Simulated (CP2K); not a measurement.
A run of CP2K 2026.2 is set up as follows.

Contents of c_vcrelax.inp:

```
&GLOBAL
  PROJECT c_vcrelax
  RUN_TYPE CELL_OPT
  PRINT_LEVEL LOW
&END GLOBAL
&FORCE_EVAL
  METHOD QS
  STRESS_TENSOR ANALYTICAL
  &DFT
    BASIS_SET_FILE_NAME BASIS_MOLOPT_UZH
    POTENTIAL_FILE_NAME POTENTIAL_UZH
    &MGRID
      CUTOFF 450
      REL_CUTOFF 60
      NGRIDS 5
    &END MGRID
    &QS
      METHOD GPW
      EPS_DEFAULT 1.0E-10
      EXTRAPOLATION USE_PREV_P
    &END QS
    &KPOINTS
      SCHEME MONKHORST-PACK 13 13 13
      GAMMA_CENTERED T
    &END KPOINTS
    &SCF
      SCF_GUESS ATOMIC
      EPS_SCF 1.0E-6
      MAX_SCF 100
      ADDED_MOS 10
      CHOLESKY OFF
      EPS_EIGVAL 1.0E-7
      &DIAGONALIZATION ON
        ALGORITHM STANDARD
      &END DIAGONALIZATION
      &MIXING ON
        METHOD BROYDEN_MIXING
        ALPHA 0.4
        BETA 1.5
        NBUFFER 8
      &END MIXING
      &SMEAR ON
        METHOD FERMI_DIRAC
        ELECTRONIC_TEMPERATURE 580.23
      &END SMEAR
    &END SCF
    &XC
      &XC_FUNCTIONAL
        &GGA_X_RPBE
        &END GGA_X_RPBE
        &GGA_C_PBE
        &END GGA_C_PBE
      &END XC_FUNCTIONAL
    &END XC
    &PRINT
      &KPOINTS ON
      &END KPOINTS
      &MULLIKEN ON
        &EACH
          CELL_OPT 0
        &END EACH
        ADD_LAST NUMERIC
      &END MULLIKEN
      &MO ON
        ENERGIES T
        OCCUPATION_NUMBERS T
        &EACH
          QS_SCF 0
          CELL_OPT 0
        &END EACH
        ADD_LAST NUMERIC
      &END MO
    &END PRINT
  &END DFT
  &SUBSYS
    &CELL
      A 2.5220660407 0.0000000000 0.0000000000
      B 1.2610330204 2.1841732613 0.0000000000
      C 1.2610330204 0.7280577538 2.0592582991
      PERIODIC XYZ
    &END CELL
    &COORD
      C   3.7830990611 2.1841732613 1.5444437243
      C   2.5220660407 1.4561155075 1.0296291496
    &END COORD
    &KIND C
      BASIS_SET TZVP-MOLOPT-PBE-GTH-q4
      POTENTIAL GTH-PBE-q4
    &END KIND
    &PRINT
      &ATOMIC_COORDINATES ON
      &END ATOMIC_COORDINATES
      &CELL ON
      &END CELL
    &END PRINT
  &END SUBSYS
  &PRINT
    &FORCES ON
    &END FORCES
    &STRESS_TENSOR ON
    &END STRESS_TENSOR
  &END PRINT
&END FORCE_EVAL
&MOTION
  &CELL_OPT
    OPTIMIZER BFGS
    MAX_ITER 40
    MAX_FORCE [eV*angstrom^-1] 0.05
    RMS_FORCE [eV*angstrom^-1] 0.05
    MAX_DR 1.0E-2
    RMS_DR 1.0E-2
    EXTERNAL_PRESSURE [bar] 0.0
    PRESSURE_TOLERANCE [bar] 200
    KEEP_SPACE_GROUP T
  &END CELL_OPT
  &PRINT
    &TRAJECTORY ON
    &END TRAJECTORY
    &CELL ON
    &END CELL
    &FORCES ON
    &END FORCES
    &STRESS ON
    &END STRESS
    &RESTART OFF
    &END RESTART
    &RESTART_HISTORY OFF
    &END RESTART_HISTORY
  &END PRINT
&END MOTION
```

Potentials or basis: POTENTIAL_UZH C GTH-PBE-q4; TZVP-MOLOPT-PBE-GTH basis.

Run with:

```sh
$ OMP_NUM_THREADS=1 cp2k.psmp -i c_vcrelax.inp -o c_vcrelax.out
```

Problem. Estimate the band gap on the k mesh.

Solution. 4.55 eV, indirect (least direct gap 5.63 eV).

Problem. Estimate the relaxed volume.

Solution. 5.74 Å³/atom.

The path:
```tsv
step	energy change (eV)	largest force (eV/Å)	volume (Å³)
1	0.0000	0.0000	11.34
2	-0.0008	0.0055	11.37
3	-0.0021	0.0081	11.48
4	-0.0020	0.0082	11.48
5	-0.0020	0.0082	11.48
```

Caveat: the potentials were made for another functional, which shifts forces and pressure; an odd mesh through Γ misses points on the zone boundary, where band edges often lie; the basis of atomic orbitals isn't converged, which shifts pressures, moduli and gaps; the run breaks the cell's symmetry a little. Zero-point motion and thermal expansion aren't in these numbers.

The RPBE cell relaxation behind this (2 atoms in its input) took 3.9 min (wall time) on one thread of Arm Neoverse V2. The host was shared, so the time is rough.
